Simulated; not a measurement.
## Pb2CCl2O3: field gradients at two levels of theory

Cell: an entry of the Crystallography Open Database (COD), its atoms then relaxed with PBE in this cell.

```cif
data_Pb2CCl2O3
_symmetry_space_group_name_H-M 'P4/mbm'
_symmetry_Int_Tables_number 127
_cell_length_a 8.1600
_cell_length_b 8.1600
_cell_length_c 8.8830
_cell_angle_alpha 90.000
_cell_angle_beta 90.000
_cell_angle_gamma 90.000
loop_
_atom_site_label
_atom_site_type_symbol
_atom_site_symmetry_multiplicity
_atom_site_Wyckoff_symbol
_atom_site_fract_x
_atom_site_fract_y
_atom_site_fract_z
Pb Pb 8 k 0.1666 0.6666 0.2624
C C 4 g 0.3218 0.8218 0.0000
Cl13 Cl 4 e 0.0000 0.0000 0.2511
Cl17 Cl 4 h 0.3538 0.8538 0.5000
O21 O 4 g 0.2084 0.7084 0.0000
O25 O 8 k 0.3723 0.8723 0.1292
```

One atom of each set is listed.

First run. The numbers come from a DFT calculation (PBE, plane waves and PAW, scalar-relativistic, 420 eV cutoff, Γ-centred 3×3×3 k-points, Fermi–Dirac smearing 0.02 eV).

| site | V_zz (10²¹ V/m²) | η |
| --- | --- | --- |
| Pb | -20.2 | 0.23 |
| C | 2.35 | 0.12 |
| Cl13 | -9.66 | 0.00 |
| Cl17 | -3.16 | 0.49 |
| O21 | 9.88 | 0.14 |
| O25 | 11.62 | 0.89 |

Second run. The same atoms and settings, except that spin–orbit coupling is included (fully relativistic PAW files).

Problem. Given the first result, estimate the second.

Solution. 

| site | V_zz | η | change of V_zz |
| --- | --- | --- | --- |
| Pb | -20.5 | 0.23 | -0.30 |
| C | 2.34 | 0.14 | -0.01 |
| Cl13 | -10.07 | 0.00 | -0.41 |
| Cl17 | -3.36 | 0.47 | -0.20 |
| O21 | 9.73 | 0.06 | -0.15 |
| O25 | 11.54 | 0.89 | -0.08 |

The largest change of V_zz is on Cl13, from -9.66 to -10.07. In per cent, |V_zz| changes by +1 on Pb, -1 on C, +4 to +7 on Cl, -2 to -1 on O (all sites that start above 0.5).

Of two timed runs behind this (inputs of 32 atoms), the shorter needed 3.4 min of wall time and the longer 22 min, on one thread of Arm Neoverse V1. Launch command: `dft run input.yaml --threads 1 --pin off --max-ram 3072MiB --backend cpu --events-out ev --progress --plain --runs-dir out`. The hosts were shared with other jobs. The program was a development build.
